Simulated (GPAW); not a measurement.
Input of a GPAW 26.7.0 run:

The input run.py:

```python
from ase import Atoms
from ase.dft.bandgap import bandgap
from ase.io import write
from ase.units import GPa
from gpaw import GPAW, PW, setup_paths

setup_paths.insert(0, '.')

atoms = Atoms(['As', 'As', 'As', 'As', 'Ge', 'Ge', 'Zn', 'Zn'],
              cell=[[-2.835, 2.835, 5.575],
                    [2.835, -2.835, 5.575],
                    [2.835, 2.835, -5.575]],
              scaled_positions=[[0.139, 0.625, 0.014],
                                [0.875, 0.861, 0.486],
                                [0.611, 0.125, 0.986],
                                [0.375, 0.389, 0.514],
                                [0.25, 0.75, 0.5],
                                [0.5, 0.5, 0.0],
                                [0.75, 0.25, 0.5],
                                [0.0, 0.0, 0.0]],
              pbc=True)

calc = GPAW(mode=PW(450),
            xc='PBEsol',
            kpts={'size': (5, 5, 5), 'gamma': True},
            occupations={'name': 'fermi-dirac', 'width': 0.05},
            nbands=45,
            maxiter=120,
            txt='gpaw.txt')
atoms.calc = calc
energy = atoms.get_potential_energy()
forces = atoms.get_forces()
stress = atoms.get_stress()
calc.write('gs.gpw')
write('result.traj', atoms)
print(f'Energy: {energy:.6f} eV')
print('Forces (eV/A):')
print(forces.round(4))
print('Stress (GPa):', (stress / GPa).round(3))
print('Fermi level:', round(calc.get_fermi_level(), 4), 'eV')
print(f'Gap: {bandgap(calc)[0]:.4f} eV, direct: {bandgap(calc, direct=True)[0]:.4f} eV')
```

Potentials or basis: PAW data sets generated in the run's folder for this functional, pw.

The run is started by

```bash
$ gpaw-setup -f PBEsol As Ge Zn
$ OMP_NUM_THREADS=1 python run.py
```

Q: Predict the largest force.

A: 0.914 eV/Å.

Q: What does it give for the pressure?

A: 0.6 GPa.

Q: Predict the band gap on the k mesh.

A: 0.30 eV, direct.

Forces on the atoms (eV/Å):
```
As   0.000 -0.914  0.000
As   0.914  0.000  0.000
As   0.000  0.914  0.000
As  -0.914  0.000  0.000
Ge   0.000  0.000  0.000
Ge   0.000  0.000  0.000
Zn   0.000  0.000  0.000
Zn   0.000  0.000  0.000
```

Caveat: the cutoff is short for stress and forces, so pressures can be off by a GPa or more.

**The experiment to reproduce.**

A printed reference work, textbook reports, for a bulk crystal of ZnGeAs2 at 300 K: band gap 1.15 eV.

Against the measured gap of ZnGeAs2, 1.15 eV (300 K; a printed reference work, textbook), the calculated 0.30 eV is off by -0.85 eV. Spin-orbit coupling on As, Ge is left out. The value is that of PBEsol, without temperature or zero-point motion. Semilocal functionals fall short of measured gaps as a rule.

Cost: the PBEsol single point behind this (8 atoms in its input) needed 46 s of wall time on one thread of AMD EPYC 9R45 (Zen 5). The host was shared with other jobs.
